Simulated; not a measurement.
Runs of the program on Al2Os. It takes space group I4/mmm (No. 139, tetragonal). The conventional cell has a = 3.155 Å, b = 3.155 Å, c = 8.303 Å, α = 90.00°, β = 90.00°, γ = 90.00°. Os (site symmetry 4/mmm) has 10 Al at 2.60 to 2.81 Å as nearest neighbours. Al (site symmetry 4mm) has 5 Os at 2.60 to 2.81 Å and 5 Al at 2.67 to 2.68 Å as nearest neighbours. The cell comes from a database or a generator and needn't be the stable form of this composition.

```tsv
task	level	spin	cell	k mesh	smearing	points for each segment of the path	gap on the mesh (eV)	pressure (GPa)	largest force (eV/Å)
relaxation of cell and atoms	BLYP+D3(BJ)	off	relaxed	12 × 12 × 12	methfessel-paxton 0.2 eV	-	0.38	0.0	-
single point	RPBE	off	as given	12 × 12 × 12	gaussian 0.1 eV	-	0.38	(b)	0.15
single point	LDA	off	as given	12 × 12 × 12	gaussian 0.05 eV	-	0.31	(a)	0.06
band structure	PBE	SOC, no magnetisation	as given	9 × 9 × 9	methfessel-paxton 0.1 eV	14	0.41	4.6	(c)
```

Alike in all rows: potentials or basis built-in PAW; cutoff (eV) 420.

Q: Fill in the values left out.

A: (a) -4.4; (b) 7.7; (c) 0.12.

Caveats: spin-orbit coupling is left out, which moves the levels of the heavy elements (some runs); the PAW data sets come from PBE, with cores solved anew for the run's functional, which leaves a small shift of forces and pressure (some runs); the plane-wave basis is chosen anew once the cell has moved, so the energies of steps on either side of that aren't comparable (some runs).

A k mesh can miss the band edges, and rows without SOC leave out spin-orbit coupling on Os.

Wall times with 3 atoms in the input: RPBE single point, 2 s; LDA single point, 2.9 s; BLYP+D3(BJ) cell relaxation, 14 s; PBE band structure with spin-orbit coupling, 16 s. They ran on 2 threads of Arm Neoverse V2. Launch command: `dft run input.yaml --threads 2 --pin off --max-ram 5632MiB --backend cpu --events-out ev --progress --plain --runs-dir out`. Each time covers all that its run computed. The hosts were shared with other jobs. The program was a development build.
